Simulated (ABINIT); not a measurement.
TlCl:

```
CELL_PARAMETERS angstrom
3.83400 0.00000 0.00000
0.00000 3.83400 0.00000
0.00000 0.00000 3.83400
ATOMIC_POSITIONS crystal
Tl 0.00000 0.00000 0.00000
Cl 0.50000 0.50000 0.50000
```

```yaml
Program: ABINIT 10.8.3 (patched build)
Task: single point
Functional: PBE
Potentials_or_basis: JTH PAW PBE v2.0
Cutoff: 680 eV
k_mesh: 7 × 7 × 7
Occupations: fermi-dirac, width 0.05 eV
Spin: no spin polarisation
```

On this cell: pressure 0.9 GPa; largest force zero by symmetry; band gap on the k mesh 2.54 eV, direct.

The same run follows on a disturbed copy (atoms moved at random, drawn with an rms of 0.05 Å):

```xyz
2
Lattice="3.8340 0.0000 0.0000 0.0000 3.8340 0.0000 0.0000 0.0000 3.8340" Properties=species:S:1:pos:R:3 pbc="T T T"
Tl   -0.0386    0.0328    0.0562
Cl    1.9071    1.9440    1.9031
```

What does the disturbed cell give?

The energy moves by +0.6 meV/atom; pressure 1.0 GPa; largest force 0.020 eV/Å; band gap on the k mesh 2.54 eV, indirect (least direct gap 2.55 eV).

Forces on the atoms (eV/Å):
```
Tl   0.010 -0.005 -0.016
Cl  -0.010  0.005  0.016
```

Caveats: spin-orbit coupling is left out, which as a rule narrows the gap of such compounds by several tenths of an eV; an odd mesh through Γ misses points on the zone boundary, where band edges often lie.

Of two timed runs behind this (PBE single point; inputs of 2 atoms), the shorter took 45 s of wall time and the longer 5.5 min, on one thread of Arm Neoverse N1. Launch command: `abinit run.abi > log 2>&1`. The hosts were shared with other jobs, which can slow a run.
